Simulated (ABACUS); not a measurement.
# GaAs: single point with PBEsol

Crystal: GaAs.

```
CELL_PARAMETERS angstrom
-2.47805 2.63170 1.48483
2.47805 -2.63170 1.48483
2.47805 2.63170 -1.48483
ATOMIC_POSITIONS crystal
As 0.95242 0.95242 0.00000
Ga 0.60206 0.10206 0.50000
```

Measurements of this composition are mostly on another form, of space group No. 216.

```
Program             : ABACUS 3.10.1
Task                : single point
Functional          : PBEsol
Potentials or basis : PseudoDojo NC SR 0.4.1 PBEsol standard
Cutoff              : 1143 eV
Density cutoff      : 4572 eV
Basis               : plane waves
k mesh              : 10 × 10 × 10
Occupations         : fermi-dirac, width 0.05 eV
Spin                : no spin polarisation
```

* Pressure: -3.7 GPa
* Largest force: 0.021 eV/Å
* Band gap on the k mesh: none (metal or under the smearing width)

Forces on the atoms (eV/Å):
```
As   0.000  0.000 -0.021
Ga   0.000  0.000  0.021
```

Stress tensor (GPa, compression positive):
```
-3.16  0.00  0.00
 0.00 -4.53  0.00
 0.00  0.00 -3.49
```

Levels at points of the mesh, in eV from the Fermi level:
```
           k point  band 10  band 11  band 12  band 13  band 14  band 15  band 16
(0.00, 0.00, 0.00)   -14.81   -13.40    -3.02    -2.26    -1.91     3.96     4.31
(0.00, 0.50, 0.50)   -14.77    -9.83    -6.20    -1.93    -1.31    -0.83     2.13
(0.50, 0.00, 0.50)   -14.77    -9.69    -5.73    -2.68    -2.04    -1.89     3.30
(0.50, 0.50, 0.00)   -14.80   -11.93    -8.61    -0.34     2.00     2.77     2.98
(0.50, 0.50, 0.50)   -14.79   -10.66    -5.88    -5.65    -5.38     2.85     6.22
```

Wall time 34 s on 4 MPI ranks on Intel(R) Xeon(R) 6975P-C (Granite Rapids) (shared host), peak memory 0.4 GiB a rank.
